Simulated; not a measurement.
Run this with the program, Python API and show what comes out.

`fatbands_cscdf3.py`:
```python
"""Orbital character of the bands of CsCdF3."""

from pathlib import Path
import warnings

import dft as az
import numpy as np
import pandas as pd

warnings.simplefilter("ignore", az.DeckWarning)

vectors = np.array([
    [4.486811, 0.0, 0.0],
    [0.0, 4.486811, 0.0],
    [0.0, 0.0, 4.486811],
])
structure = (
    az.Lattice.of(vectors)
    .atom("Cs", (0.0, 0.0, 0.0))
    .atom("Cd", (0.5, 0.5, 0.5))
    .atom("F", (0.0, 0.5, 0.5))
    .atom("F", (0.5, 0.0, 0.5))
    .atom("F", (0.5, 0.5, 0.0))
)

points = {"G": (0.0, 0.0, 0.0), "X": (0.0, 0.5, 0.0), "M": (0.5, 0.5, 0.0), "R": (0.5, 0.5, 0.5)}
model = (
    structure.calculation()
    .basis(28 * az.Ha)
    .functional("r2SCAN", dispersion="D3(BJ)")
    .kpoints(mesh=(3, 3, 3), center="gamma")
    .mixing("msr1", beta=0.7)
    .occupations("fixed")
    .band_structure(list(points.values()), intervals=1)
    .fat_bands()
)
session = model.session()
planned = session.plan(threads=1)
result = planned.execute()
summary = result.report
file = Path(result.write_results("results")) / "fatbands.tsv"
names = file.read_text().splitlines()[0].lstrip("# ").split("\t")
table = pd.read_csv(file, sep="\t", comment="#", names=names)
near = table[table.e_minus_ef.abs() < 2]
for ik, label in enumerate(points):
    print(label)
    for _, row in near[near.ik == ik].iterrows():
        main = row[names[4:]].astype(float).nlargest(2)
        print(f"   band {int(row.band):3d} {row.e_minus_ef:7.3f} eV  " + ", ".join(f"{k} {v:.2f}" for k, v in main.items()))
```

```console
$ python fatbands_cscdf3.py
G
   band  19  -1.032 eV  f3_l1_2P 0.48, f4_l1_2P 0.36
   band  20  -1.032 eV  f4_l1_2P 0.41, f2_l1_2P 0.40
   band  21  -1.032 eV  f2_l1_2P 0.44, f3_l1_2P 0.34
   band  22  -0.677 eV  f4_l1_2P 0.40, f2_l1_2P 0.40
   band  23  -0.677 eV  f3_l1_2P 0.41, f2_l1_2P 0.38
   band  24  -0.677 eV  f3_l1_2P 0.40, f4_l1_2P 0.38
X
   band  18  -1.414 eV  f2_l1_2P 0.46, f4_l1_2P 0.46
   band  19  -1.171 eV  f2_l1_2P 0.49, f4_l1_2P 0.49
   band  20  -1.035 eV  f4_l1_2P 0.65, f2_l1_2P 0.34
   band  21  -1.035 eV  f2_l1_2P 0.65, f4_l1_2P 0.34
   band  22  -0.990 eV  f3_l1_2P 0.59, cd1_l2_4D 0.26
   band  23  -0.717 eV  f3_l1_2P 0.92, cs0_l1_5P 0.04
   band  24  -0.717 eV  f3_l1_2P 0.92, cs0_l1_5P 0.04
M
   band  18  -1.244 eV  f2_l1_2P 0.43, f3_l1_2P 0.43
   band  19  -0.962 eV  f3_l1_2P 0.54, f2_l1_2P 0.40
   band  20  -0.962 eV  f2_l1_2P 0.54, f3_l1_2P 0.40
   band  21  -0.826 eV  f4_l1_2P 0.91, cs0_l1_5P 0.08
   band  22  -0.826 eV  f4_l1_2P 0.91, cs0_l1_5P 0.08
   band  23  -0.651 eV  f2_l1_2P 0.50, f3_l1_2P 0.50
   band  24   0.502 eV  f2_l1_2P 0.38, f3_l1_2P 0.38
R
   band  17  -0.642 eV  f2_l1_2P 0.50, f3_l1_2P 0.37
   band  18  -0.642 eV  f4_l1_2P 0.46, f3_l1_2P 0.44
   band  19  -0.642 eV  f4_l1_2P 0.41, f2_l1_2P 0.40
   band  20  -0.593 eV  f2_l1_2P 0.34, f3_l1_2P 0.30
   band  21  -0.593 eV  f4_l1_2P 0.39, f2_l1_2P 0.28
   band  22  -0.593 eV  f3_l1_2P 0.37, f4_l1_2P 0.25
   band  23   0.503 eV  f2_l1_2P 0.50, cd1_l2_4D 0.24
   band  24   0.503 eV  f3_l1_2P 0.40, f4_l1_2P 0.35
```

Reading the output:
- The settings weren't tested for convergence.
- The dispersion term runs with damping parameters of another functional.
- Under fixed occupations the level called the Fermi level is the highest filled one on the SCF mesh; off the mesh a filled band can lie a little above it.
- The k-point mesh is coarse, and energy and stress weren't tested for convergence.
- The structure comes from a database of computed cells and needn't be a stable or known phase.
- Levels are Kohn-Sham eigenvalues on this mesh, without spin-orbit coupling.
- Energies are less the Fermi level and bands count from 0. Only the largest channels are printed, equivalent atoms hold more, and in degenerate sets the split between sites is arbitrary; shells that the potentials lack have no channel.
- The script silences the warnings on its input, which a real study should read.
- The whole script took 5.8 s on 1 thread of Intel(R) Xeon(R) Platinum 8375C CPU @ 2.90GHz (Ice Lake), with other jobs on the host, peak memory 0.77 GiB.

(Lines on the test bed's own set-up are left out of the output.)
